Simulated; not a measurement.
Crystal: Ga.

```
Ga
1.0
     2.77842    0.00000    0.00000
     0.00000    3.28161    0.00000
    -1.34343    0.00000    3.99027
Ga
2
Cartesian
  -0.6607 2.4612 3.0732
  2.0957 0.8204 0.9171
```

This isn't the form of Ga at room conditions, which is orthorhombic.

Below is the output of the program for this cell. Logs are shortened: lines on timing, memory, paths and dates and some standing lists are left out, and cuts for length are marked.

```text
Warning: RAYON_NUM_THREADS=1 ignored (pool sized by the plan → 1); use --threads N
The last accepted step is kept in <dir> (removed where the run ends without a failure and the disk answers)
LAPW: plane waves up to 8.429 Å⁻¹, error target 1.0e-3 eV per atom; small_component_spin mean_spin; Ga in spheres of 1.314 Å, 21 of its electrons in bands, Dirac shells [] (how accurate: hamiltonian.pseudopotentials.lapw.basis_error, Limitations)
Engine: dft, x86_64-unknown-linux-gnu
Pseudopotentials: kind: all_electron
Pseudopotential: Ga, LAPW, valence charge 21, lapw/all_electron/scalar/gaussian/Ga, Koelling and Harmon's equation, gaussian nucleus
Functional definition: PBEsol
  exchange = pbesol_x
  correlation = pbesol_c
Crystal: 2 atoms, lattice volume = 36.382 Å³
Basis set: ecut = 270.68669119265655 eV, 377 PW (Γ), exchange–correlation at level 2
Bands: 26, of which v1, the nominal top of the filled ones, is band 21 counted from 1 (20 counted from 0)
Symmetry: 4 space group operations
Space group: P21/m (ITA 11), of the structure as read, at distance tolerance 3.3e-5 Å
k-points: 180 of 560
Non-local potential: Ga, projectors of the file, none
Initial density: superposition of atomic densities (chi_scale 0.1, normalization cell)
Initial wavefunctions: plane waves of lowest kinetic energy (no species holds an atomic orbital)
Functional: x = pbesol(κ = 0.804, μ = 0.12345679012345678), c = pbesol(β = 0.046)
iter 1 solved again at ethr=9.55e-5 eV; its pass at ethr=1.00e-1 eV (dr2=4.01e-2 eV) is discarded
SCF iter   1: F=—  HF=-105720.164703 eV  |F-HF|=—  |Δ(HF+E_count)|=         —  Δρ=1.34e-2  dr2=4.03e-2  ethr=9.55e-5  ⟨swp⟩=3.0  Hψ=31255  notcnv=0
preconditioner: auto → Kerker (q_TF=auto, 2.794 Å⁻¹)  [metal: Δε(μ)=0.100 eV  Ē_g=17.679 eV  σ=0.050 eV  W_gap=0.43  n_scr=12 (ndim 8)  ℏωp=31.4 eV  f_vac=0.000  D(μ)=0.52/eV (n_scr^D=2)]
[... 186 lines left out ...]
relax step  15: F+E_penalty+E_count = -105719.47205875 eV  Δ(F+E_penalty+E_count) = +1.565e-3 eV  max|allowed force component| = 1.086e-3 eV/Å  Δτ_max = 0.0007 Å  P = +30.018 GPa  Ω = 27.507 Å³  (4 SCF iters, accepted)
Basis set: ecut = 326.1605501329296 eV, 357 PW (Γ), exchange–correlation at level 2
iter 1 solved again at ethr=1.71e-11 eV; its pass at ethr=1.00e-1 eV (dr2=7.16e-9 eV) is discarded
SCF iter   1: F=—  HF=-105719.472220 eV  |F-HF|=—  |Δ(HF+E_count)|=         —  Δρ=1.44e-5  dr2=7.42e-9  ethr=1.71e-11  ⟨swp⟩=5.8  Hψ=38008  notcnv=0  reapply=88
SCF iter   2: F=-105719.472220 eV  HF=-105719.472220 eV  |F-HF|=1.26e-8  |Δ(HF+E_count)|=   3.04e-8  Δρ=7.63e-6  dr2=3.48e-9  ethr=1.71e-11  ⟨swp⟩=2.0  Hψ=13098  notcnv=0
SCF 16 converged in 2 iterations: F = -105719.472220 eV  dr2 = 3.48e-9
relax step  16: F+E_penalty+E_count = -105719.47221966 eV  Δ(F+E_penalty+E_count) = -1.609e-4 eV  max|allowed force component| = 1.086e-3 eV/Å  Δτ_max = 0.0000 Å  P = +30.017 GPa  Ω = 27.507 Å³  stress off target by 4.69e-2 GPa  SCF on the basis re-selected at this cell (its energy is not comparable with the rows above)  (2 SCF iters)
basis re-selected at this cell: Δ(F+E_penalty+E_count) = -1.609e-4 eV, ΔP = -0.001 GPa vs the last step (what re-selecting the basis moved, after the strain that the cell walked since its last selection, with what the two solves' SCF thresholds leave and, on support functions, any second-order correction that the steps lacked; it is no measure of the basis error at this ecutwfc). This SCF's stress stands 4.69e-2 GPa from its target on what of the cell is left free (relax.cell.stress_tol is 5.00e-2 GPa) and its largest allowed force component is 1.09e-3 eV/Å (relax.f_tol is 1.00e-2 eV/Å): within both
SCF converged after 2 iterations
Free energy (F): -105719.472220 eV
Harris-Foulkes:  -105719.472220 eV  (|F-HF|=1.26e-8)
Internal energy: -105719.469186 eV  (E = F + TS)
E sigma→0 (E₀):  -105719.470703 eV
Entropy (-TS):   -0.003034 eV (-1.517 meV/atom)
Fermi energy:    17.445543 eV
--- Per-component energies (eV) ---
  E_band       = -1322.803491
  E_kinetic    = 107802.514474
  E_xc         = -4042.391636
  E_electrostatic = -209479.592023  (all electrons and nuclei)
  E_smearing   = -0.003034  (= −TS)
  E_closure    = 0.000000  (closes the sum)
  E_atoms      = -105713.412254  (free atoms, spherical and without spin; not in F)
  Σ components = -105719.472220   (vs F -105719.472220, Δ=0.00e0)
  Basis errors (estimates in eV, not in F): energy 4.6e-4 per atom: plane waves 4.3e-4 (2.4e-4 summed), levels above the bands 1.1e-45, relativity 1.4e-8, radial functions 2.9e-5, core shells 1.1e-10; eigenvalues (radial functions only) 3.3e-6; not estimated: angular momenta, meshes, grids; target (lapw.basis_error) 1.0e-3; muffin-tin radii Ga 1.197 Å
--- Forces (eV/Å), atoms counted from 1 ---
  atom   1  Ga     0.00019354     0.00000000    -0.00108619
  atom   2  Ga    -0.00019354    -0.00000000     0.00108619
  max |Σ_I F_I| component: 0.00e0 eV/Å
--- Stress (GPa, compression-positive) ---
       30.017054       0.000000      -0.007939
        0.000000      29.988552       0.000000
       -0.007939       0.000000      30.044765
  P = ⅓ Tr σ = 30.0168 GPa (300.168 kbar)
--- Relaxed structure (15 steps of the walk, 13 accepted, 1 SCFs on fresh bases) ---
  F+E_penalty+E_count = -105719.47221966 eV   max|allowed force component| = 1.086e-3 eV/Å   (the final SCF, on the basis selected at the relaxed cell)
  cell:  # Å, volume = 27.5069 Å³
    - [2.5254708182722103, 4.3565311505760783e-17, -0.005566048967467648]
    - [5.1455216237074447e-17, 2.818141404656885, 1.029104324741491e-16]
    - [-1.2291170986317028, 1.040691387790183e-16, 3.867586409322971]
  atoms:
    - { symbol: Ga, position: [0.13910892246548925, 0.7500000000000001, 0.7654795534248259] }
    - { symbol: Ga, position: [0.8608910775345108, 0.25000000000000006, 0.23452044657517385] }
```

Question: Write the input and the command behind it.

Answer: Relaxation of cell and atoms with PBEsol, no spin polarisation. The files as run (others can give the same):

input.yaml
```yaml
crystal:
  lattice:
    - [2.7784220849, 0.0, 0.0]
    - [0.0, 3.28160879, 0.0]
    - [-1.3434310986, 0.0, 3.9902731763]
  atoms:
    - { symbol: Ga, position: [0.13459627, 0.75, 0.77016683] }
    - { symbol: Ga, position: [0.86540373, 0.25, 0.22983317] }
kpoints:
  mp_grid: { grid: [10, 8, 7] }
scf:
  occupations: { method: fermi_dirac, width: 0.05 }
hamiltonian:
  xc: pbesol
  pseudopotentials: { kind: all_electron, lapw: { basis_error: 0.001 } }
output:
  forces: true
  stress: true
relax:
  f_tol: 0.01
  max_steps: 60
  cell: { p_target: 30 }
```

Potentials or basis: all-electron LAPW, scalar-relativistic.
Run with:
```console
$ dft run input.yaml --threads 1 --pin off --max-ram 3072MiB --backend cpu --events-out ev --progress --plain --runs-dir out
```

Caveat: the volume moved by over 15 %.

Time and hardware: the PBEsol cell relaxation behind this (2 atoms in its input) needed 9.9 min of wall time on one thread of Intel Xeon at 2.5 GHz (Skylake/Cascade Lake), with a peak memory of 0.55 GiB. The host was shared with other jobs. The program was a development build.
